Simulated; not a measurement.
**BaLiF3 under changes of volume**

One of the cells (12.691 Å³/atom); the others are scaled copies at fixed shape and fractional positions:

```xyz
5
Lattice="3.9886 0.0000 0.0000 0.0000 3.9886 0.0000 0.0000 0.0000 3.9886" Properties=species:S:1:pos:R:3 pbc="T T T"
Ba    0.0000    0.0000    0.0000
F     1.9943    0.0000    1.9943
F     1.9943    1.9943    0.0000
F     0.0000    1.9943    1.9943
Li    1.9943    1.9943    1.9943
```

The cell comes from a database or a generator and needn't be the stable form of this composition.

* Program: an electronic-structure code
* Functional: PBE
* Potentials or basis: built-in PAW
* Cutoff: 420 eV (not typed: the program's choice for these potentials)
* k mesh: 7 × 7 × 7
* Occupations: fermi-dirac, width 0.05 eV
* Spin: no spin polarisation

```csv
volume (Å³/atom),energy over the lowest point (meV/atom),pressure (GPa),gap on the mesh (eV)
11.929,28.63,8.3,6.82
12.183,17.20,6.2,6.79
12.437,8.92,4.3,6.76
12.691,?,?,?
12.945,0.65,1.1,6.70
13.198,0.00,-0.3,6.66
13.452,1.39,-1.5,6.63
```

What does the run at 12.691 Å³/atom give?

Energy over the lowest point 3.56 meV/atom; pressure 2.6 GPa; gap on the mesh 6.73 eV.

Worked out: A Birch-Murnaghan fit of order 3 (a polynomial in V^(-2/3)) to the other rows has its minimum at 13.15 Å³/atom with B0 = V·E''(V) = 67 GPa and B' = 4.9. It gives 3.52 meV/atom at 12.691 Å³/atom, against the run's 3.56, and -dE/dV = 2.6 GPa, against 2.6. A straight line through the other rows of the gap, of slope -1.59 eV per unit of ln V (its deformation potential), gives 6.73 eV, against the run's 6.73.

Energies are extrapolated to zero smearing.

Caveats: odd divisions of the mesh miss points on the zone boundary, where band edges often lie, so the gap on the mesh can be too wide; spin-orbit coupling is left out, which moves the levels of the heavy elements.

A mesh can miss the band edges.

Run times: 7 timed runs behind this (PBE single point; inputs of 5 atoms) needed 0.82 to 1.1 s of wall time each (median 0.85 s), on 2 threads of AMD EPYC 7B13 (Zen 3). Launch command: `dft run input.yaml --threads 2 --pin off --max-ram 5120MiB --backend cpu --events-out ev --progress --plain --runs-dir out`. The hosts were shared, so the times are rough. The program was a development build.
